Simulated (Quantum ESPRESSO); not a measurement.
**SrNbO3 in Quantum ESPRESSO: the effect of strain**

The system is SrNbO3.

```xyz
5
Lattice="3.9069 0.0000 0.0000 0.0000 4.0697 0.0000 0.0000 0.0000 4.0697" Properties=species:S:1:pos:R:3 pbc="T T T"
Nb    0.0000    0.0000    0.0000
Sr    1.9535    2.0348    2.0348
O     1.9535    0.0000    0.0000
O     0.0000    0.0000    2.0348
O     0.0000    2.0348    0.0000
```

The cell comes from a database or a generator and needn't be the stable form of this composition.

Alike in all runs:

| Property | Result |
| --- | --- |
| Program | Quantum ESPRESSO 7.5 |
| Task | relaxation of the atoms |
| Functional | PBEsol |
| Potentials or basis | GBRV 1.5 PBEsol |
| Cutoff | 612 eV |
| Density cutoff | 4898 eV |
| k mesh | 7 × 7 × 7 |
| Occupations | fermi-dirac, width 0.05 eV |
| Spin | no spin polarisation |
| Kind of strain | uniaxial_x |
| Mixing beta | 0.5 |
| Most SCF iterations | 120 |
| SCF threshold | 1e-09 Ry |
| Most ionic steps | 40 |
| Forc conv thr | 0.0004 Ry/bohr |
| Etot conv thr | 1e-05 Ry |

Each run relaxes the cell or the atoms first.

| strain | pressure (GPa) |
| --- | --- |
| -0.04 | 0.9 |
| -0.02 | -3.3 |
| -0.01 | ? |
| 0 | -6.8 |
| 0.01 | -8.3 |
| 0.02 | -9.7 |
| 0.04 | -12.0 |

What does the run with strain -0.01 give?

Pressure -5.1 GPa.

Worked out: A parabola through the other rows of the pressure, of slope -176 GPa per unit of strain there, gives -5.1 GPa, against the run's -5.1.

Caveats: the relaxation stopped at its first step, so nothing moved; an odd number of electrons without spin polarisation forces a metal; a magnetic or distorted state may lie lower.

Time and hardware: 7 timed runs behind this (PBEsol relaxation; inputs of 5 atoms) needed 20 to 31 s of wall time each (median 30 s), on 2 MPI ranks of Arm Neoverse V2. Launch command: `OMP_NUM_THREADS=1 mpirun -n 2 pw.x -nk 2 -in pw.in > pw.out`. The hosts were shared, so the times are rough.
